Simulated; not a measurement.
Defect calculation, host GaN

The calculation used DFT PBE, scalar-relativistic, plane waves, PAW. (420 eV cutoff, 3×3×3 k-mesh, Gaussian smearing of 0.01 eV, collinear spin in charge 0 alone)

Host crystal, relaxed:

```
Ga N
1.0
     0.00000    2.27424    2.27424
     2.27424    0.00000    2.27424
     2.27424    2.27424    0.00000
Ga N
1 1
Direct
  0.00000 0.00000 0.00000
  0.25000 0.25000 0.25000
```

Supercell of 16 atoms, rows in host cell vectors: 0 -2 2; 0 0 2; -2 0 2. Atoms relax at the host's cell from a start displaced at random by 0.06 Å near the defect, so other minima may exist. The cell is small, so energies carry finite-size errors of tenths of an eV. The host's Kohn–Sham gap is 1.54 eV. Atoms are taken from and returned to the elements' standard states. Charged cells are corrected for image charges with the computed static dielectric tensor (mean 11.0) and aligned with the host's potential at far atoms (alignment terms reach 0.33 eV; the program doubts the alignment in some charges, where it is up to 0.33 eV). No band-filling term is added, and the Fermi level counts from the host's valence band top.

The defect is a foreign atom on a Ga site at (0.000, 0.000, 0.000) of the host cell.

```tsv
charge	E_f at the valence band top (eV)	over the neutral state (eV)	moment (μB)	largest move (Å)	atoms near the site
0	1.13	0.00	0.78	0.06	4 N at 2.03 Å
-1	1.45	0.32	0.00	0.04	4 N at 2.01 Å
```

Among the charges computed the stable one is 0 at the valence band top, changing to -1 at 0.32 eV. In charge 0 the cell has partly filled bands: a level of the defect may be part filled, the carrier may sit in the host's bands, or levels may cross between the k points, so transitions that involve it are doubtful. Without the alignment that the program doubts, the level (0/-1) would lie at -0.02 eV, outside the gap, so these runs don't decide whether the defect changes charge there. Fractional moments come from partly filled bands of the small cell.

(1) Which element is it? Judge by the nearest distance in charge 0 and covalent radii.
A. H
B. Ti
C. K
D. Mg
E. B

## Answers

(1) D. The nearest neighbour is N at 2.03 Å, and the summed covalent radii with N are 1.55 Å for B, 1.02 Å for H, 2.74 Å for K, 2.12 Å for Mg, 2.31 Å for Ti, so Mg fits best. Bonds can miss such sums by a tenth of an ångström or more.

This zinc-blende form isn't the usual stable structure of the compound.

Cost: 3 runs of about 12 core-minutes in all, on Arm Neoverse V1 (shared hosts).